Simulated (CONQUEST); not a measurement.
Crystal: PbSe (Clausthalite).

```
CELL_PARAMETERS angstrom
4.32841 0.00000 0.00000
0.00000 4.32841 0.00000
0.00000 0.00000 6.12130
ATOMIC_POSITIONS crystal
Pb 0.00000 0.00000 0.00000
Pb 0.50000 0.50000 0.50000
Se 0.00000 0.00000 0.50000
Se 0.50000 0.50000 0.00000
```

Base run:

- Program: CONQUEST 1.3
- Functional: PBE
- Potentials or basis: PseudoDojo NC PBE, DZ, grid cutoff 120 Ha
- k mesh: 6 × 6 × 5
- Occupations: fermi-dirac, width 0.05 eV
- Spin: no spin polarisation

Its results: pressure 4.2 GPa.

Task: The run is repeated on the same cell with these changes: potentials or basis from PseudoDojo NC PBE, DZ, grid cutoff 120 Ha to PseudoDojo NC PBE, DZP, grid cutoff 120 Ha. What comes out?

Result: Pressure 2.9 GPa.

Caveats: the basis of atomic orbitals isn't converged, which shifts pressures, moduli and gaps; the run breaks the cell's symmetry a little; the atomic basis is small (some runs); the box holds several primitive cells, so bands are folded and the points are those of the box's own zone (some runs).

Of two timed runs behind this (PBE single point), the shorter needed 25 s of wall time and the longer 59 s, on one thread of Intel Xeon 6975P-C (Granite Rapids). Launch command: `Conquest`. The hosts were shared with other jobs.
